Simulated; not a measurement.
# How much do the gradients of SiC with vanadium replacing C depend on the method?

Cell: a supercell of SiC (space group P6_3mc) built from a structure deposited in the COD, with the ions relaxed around the defect (PBE).

Space group P3m1 (No. 156); a = 6.1900, c = 15.1700 Å, γ = 120.00°.

| site | Wyckoff | site symmetry | x | y | z |
| --- | --- | --- | --- | --- | --- |
| Si1 | 3d | .m. | 0.8221 | 0.6441 | 0.1273 |
| Si3 | 1b | 3m. | 0.3333 | 0.6667 | 0.1235 |
| Si5 | 3d | .m. | 0.8330 | 0.6659 | 0.6218 |
| Si7 | 1b | 3m. | 0.3333 | 0.6667 | 0.6184 |
| Si9 | 1a | 3m. | 0.0000 | 0.0000 | 0.2908 |
| Si10 | 3d | .m. | 0.0004 | 0.5002 | 0.2930 |
| Si13 | 3d | .m. | 0.1689 | 0.8311 | 0.7838 |
| Si16 | 1c | 3m. | 0.6667 | 0.3333 | 0.7889 |
| Si17 | 1a | 3m. | 0.0000 | 0.0000 | 0.0260 |
| Si18 | 3d | .m. | 0.0048 | 0.5024 | 0.9545 |
| Si21 | 3d | .m. | 0.1657 | 0.8343 | 0.4562 |
| Si24 | 1c | 3m. | 0.6667 | 0.3333 | 0.4568 |
| C25 | 3d | .m. | 0.8296 | 0.6591 | 0.0006 |
| C27 | 1b | 3m. | 0.3333 | 0.6667 | 0.9988 |
| C29 | 3d | .m. | 0.8332 | 0.6663 | 0.4966 |
| C31 | 1b | 3m. | 0.3333 | 0.6667 | 0.4935 |
| C33 | 1a | 3m. | 0.0000 | 0.0000 | 0.1569 |
| C34 | 3d | .m. | 0.0037 | 0.5018 | 0.1682 |
| C37 | 3d | .m. | 0.1683 | 0.8317 | 0.6604 |
| C40 | 1c | 3m. | 0.6667 | 0.3333 | 0.6642 |
| V | 1a | 3m. | 0.0000 | 0.0000 | 0.8788 |
| C42 | 3d | .m. | 0.9976 | 0.4988 | 0.8313 |
| C45 | 3d | .m. | 0.1656 | 0.8344 | 0.3303 |
| C48 | 1c | 3m. | 0.6667 | 0.3333 | 0.3316 |

One atom of each set is listed.

First run. Level of theory: DFT, PBE, plane waves and PAW, scalar-relativistic, 420 eV cutoff, Γ-centred 4×4×2 k-points, Fermi–Dirac smearing 0.01 eV, cell charge +1.

```tsv
site	V_zz (10²¹ V/m²)	η
Si1	-3.20	0.83
Si3	-0.98	0.00
Si5	0.29	0.38
Si7	0.21	0.00
Si10	1.44	0.05
Si13	-3.99	0.10
Si17	2.24	0.00
Si18	-2.01	0.87
Si21	1.46	0.04
Si24	1.01	0.00
C25	-0.77	0.45
V	-8.47	0.00
C42	1.08	0.74
C48	-0.23	0.00
```

Second run. The same atoms and settings, except that the functional is r2SCAN and the cutoff is 500 eV.

Question: What does the second run give?

Answer: 

```csv
site,V_zz,η,change of V_zz
Si1,-3.12,0.89,+0.08
Si3,-1.07,0.00,-0.09
Si5,0.36,0.38,+0.07
Si7,0.30,0.00,+0.09
Si10,1.47,0.04,+0.03
Si13,-4.14,0.08,-0.15
Si17,1.99,0.00,-0.25
Si18,-2.10,0.79,-0.09
Si21,1.55,0.05,+0.09
Si24,1.11,0.00,+0.10
C25,-0.77,0.68,0.00
V,-9.32,0.00,-0.85
C42,0.94,0.91,-0.14
C48,-0.26,0.00,-0.03
```

The largest change of V_zz is on V, from -8.47 to -9.32. In per cent, |V_zz| changes by -11 to +4 on Si, +10 on V (all sites that start above 2). Where |V_zz| stays above 0.1, η moves most on C25, from 0.45 to 0.68. The table leaves out 10 of the 24 sites, with |V_zz| up to 5.72; their tensors move by 0.03 at most along any direction. The statements above cover all sites.

The run isn't spin-polarised, and a state with spin may lie lower. The defect repeats with the cell of 48 atoms, so it feels its images: sites between two images don't show the values beside a lone defect, and zeros or small values of η there can come from the images' arrangement. C and Si carry a gradient in the pure host already, so the values there aren't the defect's effect alone. The relaxation keeps the site symmetry 3m of the start, so the impurity can move only along its axis; a distortion that would localise the partly filled state isn't explored. A uniform background compensates the cell's charge. The defect cell has no gap above 0.1 eV on its mesh, so the values can hang on the smearing and the k-mesh.
For the first run: The cell keeps the host's lattice, where the PBE pressure is 6 GPa (in a charged cell this depends on the convention for the mean potential).

Of two timed runs behind this (inputs of 48 atoms), the shorter needed 4.1 min of wall time and the longer 10 min, on one thread of Arm Neoverse V1. Launch command: `dft run input.yaml --threads 1 --pin off --max-ram 3072MiB --backend cpu --events-out ev --progress --plain --runs-dir out`. The machines were shared, and the program was a development build.
